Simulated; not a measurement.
MnS: the effect of Hubbard term

Crystal: MnS.

```
CELL_PARAMETERS angstrom
0.00000 2.47346 2.47346
2.47346 0.00000 2.47346
2.47346 2.47346 0.00000
ATOMIC_POSITIONS crystal
Mn 0.00000 0.00000 0.00000
S 0.75000 0.75000 0.75000
```

The cell is a database's computed one.

Alike in all runs:

```yaml
Program: an electronic-structure code
Task: band structure
Functional: r2SCAN
Potentials_or_basis: built-in PAW
Cutoff: "500 eV (not typed: the program's choice for these potentials)"
k_mesh: 9 × 9 × 9
Occupations: fermi-dirac, width 0.05 eV
Spin: collinear spin, ferromagnetic start
Starting_moments: "[4.0, 0.0] μB"
Path: "[[\"G\", \"X\", \"W\", \"K\", \"G\", \"L\", \"U\", \"W\", \"L\", \"K\"], [\"U\", \"X\"]]"
Points_for_each_segment_of_the_path: 14
Hubbard_projectors: ortho-atomic (the default)
Double_counting: fll (the default)
```

| Hubbard term | pressure (GPa) | moment (μB) |
| --- | --- | --- |
| none | ? | ? |
| Mn d U = 1 eV | 43.8 | 4.19 |
| Mn d U = 2 eV | 49.8 | 4.39 |
| Mn d U = 3 eV | 57.8 | 4.67 |
| Mn d U = 4 eV | 64.9 | 4.87 |
| Mn d U = 5 eV | 68.2 | 4.92 |
| Mn d U = 6 eV | 71.3 | 4.98 |
| Mn d U = 8 eV | 75.3 | 5.00 |

**Question.** What does the run with Hubbard term none give?

**Answer.** Pressure 33.4 GPa; moment 3.69 μB.

Worked out: A parabola through the other rows of the pressure, of slope 9.69 GPa per eV there, extrapolates to 34.0 GPa, against the run's 33.4. A parabola through the other rows of the moment, of slope 0.34 μB per eV there, extrapolates to 3.86 μB, against the run's 3.69.

Caveats: the magnetic or orbital state may not be the lowest; the pressure on the cell as given is tens of GPa; a cell with one magnetic atom can't hold antiferromagnetic order, which such compounds often take; the PAW data sets come from PBE, with cores solved anew for the run's functional, which leaves a small shift of forces and pressure.

Runs at the PBE level aren't shown here.

Wall times with 2 atoms in the input: r2SCAN+U band structure (7 runs), 5.5 to 14 s each; r2SCAN band structure, 6 s. They ran on 2 threads of AMD EPYC 9R45 (Zen 5). Launch command: `dft run input.yaml --threads 2 --pin off --max-ram 5632MiB --backend cpu --events-out ev --progress --plain --runs-dir out`. This isn't a like-for-like benchmark. The hosts were shared with other jobs. The program was a development build.
